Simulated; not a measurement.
**Structures of CsH: which is lowest?**

Plane-wave DFT with scalar-relativistic PAW potentials, cutoff 420 eV, Γ-centred meshes chosen by cell and gap, Gaussian smearing with energies taken to zero width. Every cell was relaxed (cell and atoms) in a run of its own, within the symmetry of its start. Functional: PBEsol.

Relaxed structures (starts from databases or built by putting these elements on another compound's sites):
A. Pm-3m, 2 atoms in the computed cell, a = 3.725 Å; sites (symmetry × multiplicity) Cs m-3m × 1, H m-3m × 1; start: database
B. Fm-3m, 2 atoms in the computed cell, a = 6.250 Å; sites (symmetry × multiplicity) Cs m-3m × 4, H m-3m × 4; start: database

Task: Rank them by energy. Could pressure change the order?

Result:
| structure | group | E − E(lowest) (meV/atom) | V (Å³/atom) | gap on mesh (eV) |
| --- | --- | --- | --- | --- |
| B | Fm-3m | 0.0 | 30.52 | 2.06 |
| A | Pm-3m | 15.2 | 25.84 | 2.54 |

B is lowest, 15 meV/atom under A. A is denser by 4.69 Å³/atom, so pressure favours it: ΔE/ΔV, with ΔE in eV and 1 eV/Å³ = 160.2 GPa, gives about 0.5 GPa for equal enthalpy if both cells were rigid, a rough figure since the two compress differently. Other structures may lie lower than all of these, and vibrations aren't counted.

Spin-orbit coupling is left out, which matters for the bands of heavy elements.

Of two timed runs behind this (PBEsol cell relaxation; inputs of 2 atoms), the shorter took 8.4 s of wall time and the longer 10 s, on one thread (processor not recorded). The program was a development build.
